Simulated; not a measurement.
## Elastic constants of LuBi (Fm-3m), step by step

```
Lu Bi
1.0
     0.00000    3.10031    3.10031
     3.10031    0.00000    3.10031
     3.10031    3.10031    0.00000
Lu Bi
1 1
Cartesian
  3.1003 3.1003 3.1003
  0.0000 0.0000 0.0000
```

Conventional cell: a = 6.201 Å, b = 6.201 Å, c = 6.201 Å, α = 90.00°, β = 90.00°, γ = 90.00°. Lu (atom 1) has 6 Bi at 3.10 Å as nearest neighbours. Around Bi (atom 2) lie 6 Lu at 3.10 Å.

Unless marked otherwise, the numbers come from r²SCAN, all-electron LAPW, scalar-relativistic. k mesh 12×12×12, strains of ±0.005, Fermi-Dirac smearing of 0.100 eV, basis error target 0.5 meV/atom. The cell was relaxed by PAW under this functional. This phase needn't be the one found at ambient conditions.

The cell is cubic and carries a residual pressure of -0.01 GPa at this level. Each strain component that symmetry leaves independent is applied at ±0.005, the ions relax wherever a strain frees them, and the stress (tension positive, GPa) is read. Shears are engineering strains, γ = 2ε.

| strain | size | σxx | σyy | σzz | σyz | σxz | σxy |
| --- | --- | --- | --- | --- | --- | --- | --- |
| xx | -0.005 | -0.7352 | -0.0842 | -0.0842 | 0.0000 | 0.0000 | 0.0000 |
| xx | +0.005 | 0.7099 | 0.1031 | 0.1031 | 0.0000 | 0.0000 | 0.0000 |
| yz | -0.005 | 0.0102 | 0.0095 | 0.0095 | -0.1452 | 0.0000 | 0.0000 |
| yz | +0.005 | 0.0102 | 0.0095 | 0.0095 | 0.1452 | 0.0000 | 0.0000 |

A central difference gives one constant, for example C11 ≈ (0.7099 − (-0.7352))/(0.01) = 144.5 GPa; the program then imposes the crystal's symmetry on the whole matrix.

Task: What are the independent elastic constants?

Result: C11 = 144.5, C12 = 18.7, C44 = 29.0 GPa.

Task: Do they meet the Born conditions?

Result: C11 − C12 = 125.8, C11 + 2C12 = 182.0 and C44 = 29.0 GPa must all be positive, so the crystal is elastically stable; that says nothing yet of its phonons.

Task: What moduli does a random aggregate of grains have?

Result: B = (C11 + 2C12)/3 = 60.7 GPa. G_V = (C11 − C12 + 3C44)/5 = 42.6 and G_R = 5(C11 − C12)C44/(4C44 + 3(C11 − C12)) = 37.0, so G_H = 39.8 GPa. Then E = 9BG/(3B + G) = 97.9 GPa, ν = (3B − 2G)/(6B + 2G) = 0.231 and B/G = 1.52, on the brittle side of Pugh's 1.75 (a rule of thumb).

Task: With the density of 10.697 g/cm³, how fast does sound travel, and what Debye temperature follows?

Result: 

```csv
direction,slow (m/s),middle (m/s),fast (m/s)
[100],1647,1647,3675
[110],1647,2425,3216
[111],2196,2196,3048
```

The mean of v⁻³ over directions and branches gives v_m = 2104 m/s and θ_D = (ħ/k_B) v_m (6π²n)^(1/3) = 202 K, n being atoms per volume. Young's modulus spans 75 to 140 GPa over directions, and the universal anisotropy index is 0.75.

Task: How far do the constants move if PAW replaces LAPW in the same cell?

Result: 

```
constant  LAPW (GPa)  PAW (GPa)  difference
     C11       144.5      144.6         0.1
     C12        18.7       18.7         0.0
     C44        29.0       29.0         0.0
```

Keep in mind: responses of metals move with mesh and smearing; no spin-orbit coupling on heavy atoms; the frozen-core PAW files of the compared runs were fitted under PBE, their cores solved anew for this functional.

Time and hardware: of two timed runs behind this (r2SCAN elastic-constant; inputs of 2 atoms), the shorter needed 3.8 min of wall time and the longer 10 min, on one thread of Arm Neoverse V2. Launch command: `dft run input.yaml --threads 1 --pin off --max-ram 2560MiB --backend cpu --events-out ev --progress --plain --runs-dir out`. The hosts were shared, and the program was a development build.
